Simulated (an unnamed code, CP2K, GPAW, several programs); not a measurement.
# What each method gives for NaCoO2 (R-3m)

A 4-atom cell of NaCoO2 (R-3m) from a materials database, relaxed with r2SCAN in the unnamed code, was computed with several methods. The symmetry is R-3m (No. 166, trigonal); conventional cell a = 2.882 Å, c = 15.481 Å, 9.28 Å³ an atom. Na is surrounded by 6 O at 2.31 Å; Co is surrounded by 6 O at 1.93 Å; O is surrounded by 3 Co at 1.93 Å and 3 Na at 2.31 Å. The values are computed, spin-unpolarised, and not measurements.

```
Na Co O
1.0
     1.44075    0.83182    5.16018
    -1.44075    0.83182    5.16018
     0.00000   -1.66364    5.16018
Na Co O
1 1 2
Direct
  0.00000 0.00000 0.00000
  0.50000 0.50000 0.50000
  0.23018 0.23018 0.23018
  0.76982 0.76982 0.76982
```

Gaps and times are for a single point on this cell; volume and bulk modulus come from each method's own relaxation or energy curve at fixed shape, which is too stiff where a cell has free coordinates or axes. Times are rough, from shared hosts (Intel Xeon 6975P-C), and each method has its own mesh and cell size. A double dagger marks a value from a curve with shape and coordinates held. A star marks a curve whose lowest point is an end point. Gaps from k meshes are read at a limited set of points (mesh, symmetry points, PBE's band edges), so each method's own least gap may be somewhat smaller. Minimal bases can be far off for gaps. The open d shell was run without spin, which may not be the ground state of these methods, hybrids least of all. GLLB-SC's gap includes the derivative discontinuity. d marks a direct gap, i an indirect one (no mark: not told apart), a dash a value that wasn't computed or didn't pass its checks.

```tsv
method	kind	gap (eV)	own volume (Å³/atom)	bulk modulus (GPa)	atoms computed	processor time
light PBE (260 eV and a coarse mesh)	light plane-wave	0.90 i	–	–	4	0.65 s
PBE	semilocal	0.98 i	9.64	168‡	4	3.1 s
r2SCAN	semilocal	1.77 i	9.28	192‡	4	7.3 s
PBE/single zeta (GPAW)	small basis	1.09 i	–	–	4	–
GLLB-SC (GPAW)	model potential	2.47	–	–	4	–
PBE/SZV (CP2K)	small basis	0.98 i	10.17*‡	149*‡	4	–
PBE/DZVP (CP2K)	small basis	1.01 i	9.67‡	164‡	4	–
```

Volumes against r2SCAN's: PBE +4.0 %.
